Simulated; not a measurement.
# Epitaxial strain in Cu2O: moduli and critical thickness

All numbers below come from DFT PBEsol, scalar-relativistic, plane waves, PAW. Run with 420 eV cutoff, 8×8×8 k-mesh, Gaussian smearing of 0.02 eV, no spin polarisation.

Reference structure (relaxed):

```
Cu O
1.0
     4.22235    0.00000    0.00000
     0.00000    4.22235    0.00000
     0.00000    0.00000    4.22235
Cu O
4 2
Direct
  0.25000 0.25000 0.25000
  0.25000 0.75000 0.75000
  0.75000 0.75000 0.25000
  0.75000 0.25000 0.75000
  0.00000 0.00000 0.00000
  0.50000 0.50000 0.50000
```

The a-b plane is strained alike in both directions, as on a substrate, while c and the atoms relax within the symmetry that the strain leaves. Stress is positive in compression; energies are free energies at the smearing used, per atom.

| strain (%) | c (Å) | σ in plane (GPa) | ΔE (meV/atom) |
| --- | --- | --- | --- |
| -3.0 | 4.4451 | 1.42 | 3.42 |
| -2.0 | 4.3704 | 0.96 | 1.52 |
| -1.0 | 4.2963 | 0.48 | 0.40 |
| +0.0 | 4.2223 | 0.00 | 0.00 |
| +1.0 | 4.1483 | -0.48 | 0.40 |
| +2.0 | 4.0741 | -0.97 | 1.51 |
| +3.0 | 3.9998 | -1.45 | 3.38 |

Get the biaxial modulus twice, from the stresses and from the energies of the innermost pair.

From stress: M = −Δσ/Δε = (0.48 − (-0.48)) / 0.020 = 48 GPa. Two in-plane directions each store σε/2, so the energy density is Mε²: M = (mean ΔE)/(V ε²) = 0.40 meV / (12.546 Å³ × 0.010²) × 0.16022 GPa Å³/meV = 51 GPa. The two differ by 6 %: energies of a few meV carry noise.

How well does Mε², with M from the stresses, predict the outermost points?

3.4 meV predicted against 3.4 computed at -3.0 %; 3.4 meV predicted against 3.4 computed at +3.0 %. The departures hold terms beyond second order and the noise of the energies.

How does c respond, and up to what thickness can a film with 1 % or 2 % misfit stay coherent on a thick substrate?

c answers with ε_c = −1.75 ε. In an isotropic solid that ratio is 2ν/(1 − ν), so ν = r/(2 + r) = 0.47. A film of thickness h stores Mε²h per area, 4.8 mJ/m² per nm at 1 %. The Matthews–Blakeslee balance for pure edge misfit dislocations, h = b/(8πf(1 + ν)) × (ln(h/b) + 1), with b taken as the in-plane vector a = 4.22 Å, solved by iteration, gives 3.6 nm at f = 1 % and 1.1 nm at 2 %. This is an isotropic estimate in which the moduli cancel; the real Burgers vector, glide system, anisotropy and slow kinetics can shift it by a factor of a few, mostly upward.

Cu2O responds almost harmonically over the whole strain range, and c compensates for most of the in-plane area change. The reason lies in the framework. Each Cu sits on an inversion centre midway between two O atoms, so the O–Cu–O links stay straight under this tetragonal distortion. With ε_c = −1.75 ε, the Cu–O length hardly changes to first order, and the strain goes mainly into bending the Cu–O–Cu angles at the OCu4 tetrahedra, which costs far less than stretching the bonds. The ratio of 0.47 therefore reflects weak resistance to tetragonal shear relative to compression, not an unusually incompressible oxide.

This compliance keeps the stored energy low but doesn't by itself buy coherent thickness, since a softer lattice also makes dislocations cheaper. The estimated limit falls faster than inversely with misfit, from 3.6 nm to 1.1 nm, because the logarithmic dislocation term shrinks too. The latter is only a few unit cells, where continuum elasticity is itself doubtful. Films of other orientations would also probe the other shear modulus, which these distortions leave undetermined.

Cost: 14 of the runs behind this (inputs of 6 atoms) took 10 s to 3.1 min of wall time each (median 27 s), on one thread of Arm Neoverse V1. For example: PBEsol single point, 10 s; PBEsol cell relaxation (6 runs), 2.2 to 3.1 min each. Launch command: `dft run input.yaml --threads 1 --pin off --max-ram 2560MiB --backend cpu --events-out ev --progress --plain --runs-dir out`. The times give a sense of scale, and aren't a controlled comparison. The hosts were shared with other jobs. The program was a development build.
